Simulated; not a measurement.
# GdMnSi with scf.max_iter changed

All numbers are calculated (PBEsol, collinear spin, no spin-orbit coupling; PAW set soft_2, 420 eV, k-mesh 8×8×6), not measured. These are the settings of the reference run.

Cell:

```xyz
6
Lattice="3.9030 0.0000 0.0000 0.0000 3.9030 0.0000 0.0000 0.0000 7.0446" Properties=species:S:1:pos:R:3 pbc="T T T"
Gd    1.9515    0.0000    4.7010
Gd    0.0000    1.9515    2.3436
Mn    0.0000    0.0000    0.0000
Mn    1.9515    1.9515    0.0000
Si    1.9515    0.0000    1.3958
Si    0.0000    1.9515    5.6488
```

The reference run of this cell is solved again as a single point with these keys changed:

| key | reference run | changed run |
| --- | --- | --- |
| scf.max_iter | not typed | 2 |

Does this change matter?

It doesn't converge (2 iterations).

Cost: of two timed runs behind this (inputs of 6 atoms; 1 unconverged or failed), the shorter lasted 6.2 s of wall time and the longer 42 s, on 8 threads of Arm Neoverse V1. The hosts were shared with other jobs. The program was a development build.
